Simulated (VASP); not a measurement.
# AlAs (F-43m) in VASP: further runs

The runs below take AlAs through dielectric tensor, band structure, with PBE, LDA, r2SCAN.

Everything below comes from runs of VASP 6.6.1. Logs are shortened: lines on timing, memory, paths and dates and some standing lists are left out, and cuts for length are marked.

**Experimental background.**

A printed reference work, textbook reports, for a bulk crystal of AlAs: high-frequency dielectric constant 8.16.

How close the calculation comes is told below.

## (1) Starting point

Symmetry: F-43m, No. 216, cubic system. Conventional cell: a = 5.677 Å, b = 5.677 Å, c = 5.677 Å, α = 90.00°, β = 90.00°, γ = 90.00°. Around Al (site symmetry -43m) lie 4 As at 2.46 Å. As (site symmetry -43m) is surrounded by 4 Al at 2.46 Å.

The cell is a database's computed one.

## (2) Dielectric tensor, PBE

Contents of INCAR:

```
  ALGO = Fast
  EDIFF = 1E-8
  ENCUT = 450
  GGA = PE
  IBRION = 8
  ISIF = 2
  ISMEAR = 0
  KPAR = 2
  LASPH = True
  LCHARG = False
  LEPSILON = True
  LREAL = False
  LWAVE = False
  NELM = 120
  PREC = Accurate
  SIGMA = 0.02
```

Contents of KPOINTS:

```
k-points
0
Gamma
  10 10 10
```

Contents of POSCAR:

```
AlAs                                    
1.0
    0.0000000000      2.8385561297      2.8385561297
    2.8385561297      0.0000000000      2.8385561297
    2.8385561297      2.8385561297      0.0000000000
  Al              As            
     1     1
Direct
     0.0000000000000000    0.0000000000000000    0.0000000000000000
     0.2500000000000000    0.2500000000000000    0.2500000000000000
```

Potentials or basis: VASP PAW PBE potentials, release 64 (Al, As).

Run with:

```console
cat potpaw_PBE.64/Al/POTCAR potpaw_PBE.64/As/POTCAR > POTCAR
mpirun -np 2 vasp_std > vasp.out
```

OUTCAR:

```text
EDIFF = 1E-8
   ENCUT = 450
   GGA = PE
   IBRION = 8
   ISIF = 2
   ISMEAR = 0
   LASPH = True
   LEPSILON = True
   LREAL = False
   NELM = 120
   PREC = Accurate

 ion  position               nearest neighbor table
   1  0.000  0.000  0.000-   2 2.46   2 2.46   2 2.46   2 2.46
   2  0.250  0.250  0.250-   1 2.46   1 2.46   1 2.46   1 2.46

  LATTYP: Found a face centered cubic cell.
 ALAT       =     5.6771122594

  Lattice vectors:

 A1 = (   0.0000000000,   2.8385561297,   2.8385561297)
 A2 = (   2.8385561297,   0.0000000000,   2.8385561297)
 A3 = (   2.8385561297,   2.8385561297,   0.0000000000)

Analysis of symmetry for initial positions (statically):
=====================================================================
 Subroutine PRICEL returns:
 Original cell was already a primitive cell.

 Routine SETGRP: Setting up the symmetry group for a
 face centered cubic supercell.

 Subroutine GETGRP returns: Found 24 space group operations
 (whereof 24 operations were pure point group operations)
 out of a pool of 48 trial point group operations.

The static configuration has the point symmetry T_d .

Analysis of symmetry for dynamics (positions and initial velocities):
=====================================================================
 Subroutine PRICEL returns:
 Original cell was already a primitive cell.

 Routine SETGRP: Setting up the symmetry group for a
 face centered cubic supercell.

 Subroutine GETGRP returns: Found 24 space group operations
 (whereof 24 operations were pure point group operations)
 out of a pool of 48 trial point group operations.

The dynamic configuration has the point symmetry T_d .

 Subroutine INISYM returns: Found 24 space group operations
 (whereof 24 operations are pure point group operations),
 and found     1 'primitive' translations

----------------------------------------------------------------------------------------

                                     Primitive cell

[... 498 lines left out ...]
 ------------------------------------------------------
           9.496896     0.000000    -0.000000
          -0.000000     9.496896     0.000000
          -0.000000     0.000000     9.496896
 ------------------------------------------------------

 PIEZOELECTRIC TENSOR (including local field effects)  for field in x, y, z        (e  Angst)
          XX          YY          ZZ          XY          YZ          ZX
  --------------------------------------------------------------------------------
  x    -0.00000     0.00000    -0.00000    -0.00000    -1.89119     0.00000
  y     0.00000     0.00000    -0.00000     0.00000    -0.00000    -1.89119
  z     0.00000     0.00000     0.00000    -1.89119     0.00000     0.00000

 PIEZOELECTRIC TENSOR (including local field effects)  for field in x, y, z        (C/m^2)
          XX          YY          ZZ          XY          YZ          ZX
  --------------------------------------------------------------------------------
  x    -0.00000     0.00000    -0.00000    -0.00000    -0.66241     0.00000
  y     0.00000     0.00000    -0.00000     0.00000    -0.00000    -0.66241
  z     0.00000     0.00000     0.00000    -0.66241     0.00000     0.00000

 BORN EFFECTIVE CHARGES (including local field effects) (in |e|, cummulative output)
 ---------------------------------------------------------------------------------
 ion    1
    1     2.13035     0.00000     0.00000
    2     0.00000     2.13035    -0.00000
    3     0.00000    -0.00000     2.13035
 ion    2
    1    -2.13035     0.00000    -0.00000
    2     0.00000    -2.13035     0.00000
    3    -0.00000     0.00000    -2.13035

 INTERNAL STRAIN TENSOR FOR ION    2 for displacements in x,y,z  (eV/Angst):
          X           Y           Z          XY          YZ          ZX
  --------------------------------------------------------------------------------
  x     0.00000     0.00000     0.00000     0.00000    -7.98631     0.00000
  y     0.00000     0.00000     0.00000     0.00000     0.00000    -7.98631
  z     0.00000     0.00000     0.00000    -7.98631     0.00000     0.00000

 SECOND DERIVATIVES (NOT SYMMETRIZED)
 ------------------------------------
               1X          1Y          1Z          2X          2Y          2Z
  1X    -9.330604    0.000000    0.000000    9.330604    0.000000    0.000000
  1Y     0.000000   -9.330604    0.000000    0.000000    9.330604    0.000000
  1Z     0.000000    0.000000   -9.330604    0.000000    0.000000    9.330604
  2X     9.332590    0.000000    0.000000   -9.332590    0.000000    0.000000
  2Y     0.000000    9.332590    0.000000    0.000000   -9.332590    0.000000
  2Z     0.000000    0.000000    9.332590    0.000000    0.000000   -9.332590

 Eigenvectors and eigenvalues of the dynamical matrix
 ----------------------------------------------------

   1 f  =   10.722045 THz    67.368594 2PiTHz  357.648917 cm-1    44.342794 meV
             X         Y         Z           dx          dy          dz
      0.000000  0.000000  0.000000    -0.606295   -0.606295    0.000000
      1.419278  1.419278  1.419278     0.363877    0.363877    0.000000
[... 21 lines left out ...]
   6 f/i=    0.000504 THz     0.003164 2PiTHz    0.016796 cm-1     0.002082 meV
             X         Y         Z           dx          dy          dz
      0.000000  0.000000  0.000000     0.000000    0.000000   -0.514600
      1.419278  1.419278  1.419278     0.000000    0.000000   -0.857431

--------------------------------------------------------------------------------------------------------

 MACROSCOPIC STATIC DIELECTRIC TENSOR IONIC CONTRIBUTION
 ------------------------------------------------------
           1.923932    -0.000000    -0.000000
          -0.000000     1.923932     0.000000
          -0.000000     0.000000     1.923932
 ------------------------------------------------------

 ELASTIC MODULI CONTR FROM IONIC RELAXATION (kBar)
 Direction    XX          YY          ZZ          XY          YZ          ZX
 --------------------------------------------------------------------------------
 XX          -0.0000     -0.0000     -0.0000     -0.0000      0.0000     -0.0000
 YY          -0.0000     -0.0000     -0.0000     -0.0000     -0.0000     -0.0000
 ZZ          -0.0000     -0.0000     -0.0000     -0.0000     -0.0000     -0.0000
 XY          -0.0000     -0.0000     -0.0000   -236.7004      0.0000     -0.0000
 YZ           0.0000     -0.0000     -0.0000      0.0000   -236.7004      0.0000
 ZX          -0.0000     -0.0000     -0.0000     -0.0000      0.0000   -236.7004
 --------------------------------------------------------------------------------

 PIEZOELECTRIC TENSOR IONIC CONTR  for field in x, y, z        (C/m^2)
          XX          YY          ZZ          XY          YZ          ZX
  --------------------------------------------------------------------------------
  x    -0.00000     0.00000     0.00000    -0.00000     0.63499    -0.00000
  y     0.00000     0.00000     0.00000     0.00000    -0.00000     0.63499
  z     0.00000     0.00000     0.00000     0.63499    -0.00000     0.00000
```

OSZICAR:

```text
N       E                     dE             d eps       ncg     rms          rms(c)
DAV:   1     0.122981819185E+02    0.12298E+02   -0.28320E+03   768   0.660E+02
DAV:   2    -0.904221119212E+01   -0.21340E+02   -0.20382E+02  1048   0.833E+01
DAV:   3    -0.959858359039E+01   -0.55637E+00   -0.55637E+00   912   0.181E+01
[... 15 lines left out ...]
RMM:   3    -0.450380268212E-01   -0.22411E-03   -0.52201E-05  4466   0.536E-02    0.496E-02
RMM:   4    -0.455096994854E-01   -0.47167E-03   -0.55357E-05  4375   0.515E-02    0.627E-03
RMM:   5    -0.455062723918E-01    0.34271E-05   -0.64243E-07  4631   0.105E-02    0.231E-03
RMM:   6    -0.454996879810E-01    0.65844E-05   -0.41306E-07  4752   0.150E-03    0.139E-03
RMM:   7    -0.454957302567E-01    0.39577E-05   -0.19405E-07  4542   0.108E-03    0.124E-04
RMM:   8    -0.454957336528E-01   -0.33961E-08   -0.33214E-08  4794   0.234E-04    0.572E-05
 Linear response finished
```

stdout:

```text
POSCAR found type information on POSCAR AlAs
 POSCAR found :  2 types and       2 ions
 scaLAPACK will be used
 LDA part: xc-table for (Slater+PW92), standard interpolation
 POSCAR, INCAR and KPOINTS ok, starting setup
 FFT: planning ... GRIDC
 FFT: planning ... GRID_SOFT
 FFT: planning ... GRID
 WAVECAR not read
 entering main loop
[... 24 lines left out ...]
 dielectric tensor                  component  3 :     1.845     2.065     9.497
 Linear response DOF=           2
 Linear response progress:
 first order change of Fermi-energy   0.11439E-04
 force on displaced ion       1 direction 1 :  -9.331   0.000   0.000
 Born effective charge ion    1 direction 1 :   2.122   0.000   0.000
 Linear response progress:
 first order change of Fermi-energy   0.16696E-03
 force on displaced ion       2 direction 1 :  -9.333  -0.000  -0.000
 Born effective charge ion    2 direction 1 :  -2.143   0.000   0.000
 Born effective charges drift removed
 Linear response finished
```

Run time: 6 min. Hardware: 2 MPI ranks of Intel Xeon Platinum 8175M at 2.50GHz (Skylake/Cascade Lake), shared host; peak memory 0.27 GiB.

Results:

```
Band gap on the k mesh                                  : 1.45 eV, indirect (least direct gap 1.99 eV)
Electronic dielectric tensor (diagonal)                 : 9.50
Born charges (mean of the diagonal)                     : Al +2.13; As -2.13 e
Highest phonon frequency at Γ, LO-TO splitting left out : 358 cm⁻¹
```

Phonon frequencies in cm⁻¹ (negative: imaginary):
```tsv
q point	frequencies
(0.000, 0.000, 0.000)	0 0 0 358 358 358
```

Electronic dielectric tensor:
```
9.50 0.00 0.00
0.00 9.50 0.00
0.00 0.00 9.50
```

Born effective charge tensors (e):
atom 1, Al
```
2.13 0.00 0.00
0.00 2.13 0.00
0.00 0.00 2.13
```
atom 2, As
```
-2.13  0.00  0.00
 0.00 -2.13  0.00
 0.00  0.00 -2.13
```

(Continued in part 2 of 2.)
